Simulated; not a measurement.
GeSe2: iterations to self-consistency

These are results of DFT PBE, scalar-relativistic, plane waves, PAW, not measurements.

```
CELL_PARAMETERS angstrom
-2.96832 2.96832 4.78565
2.96832 -2.96832 4.78565
2.96832 2.96832 -4.78565
ATOMIC_POSITIONS crystal
Ge 0.75000 0.25000 0.50000
Ge 0.00000 0.00000 0.00000
Se 0.63704 0.62500 0.51204
Se 0.37500 0.88704 0.01204
Se 0.87500 0.36296 0.98796
Se 0.11296 0.12500 0.48796
```

The plane-wave cutoff is 420 eV. The Γ-centred k-mesh is 6×6×6 and the occupation rule is Gaussian smearing, 0.02 eV. The spin treatment is unpolarised.

Each run starts from superposed atomic densities and uses the program's default quasi-Newton mixer with a history of 8, at most 120 iterations and the default threshold on the density residual; only the mixing preconditioner differs.

```csv
mixing preconditioner,iterations,converged,"density residual (eV) at iterations 1, 3, 5"
none,8,yes,1.8 0.073 4.9e-05
kerker,10,yes,1.8 0.045 0.00094
ldos,7,yes,1.8 0.062 3.6e-05
local-kerker,8,yes,1.8 0.024 8.3e-05
```

This form isn't the usual stable structure of the compound.

Cost: 4 runs of about 1.3 core-minutes in all, on Arm Neoverse V2 (shared hosts).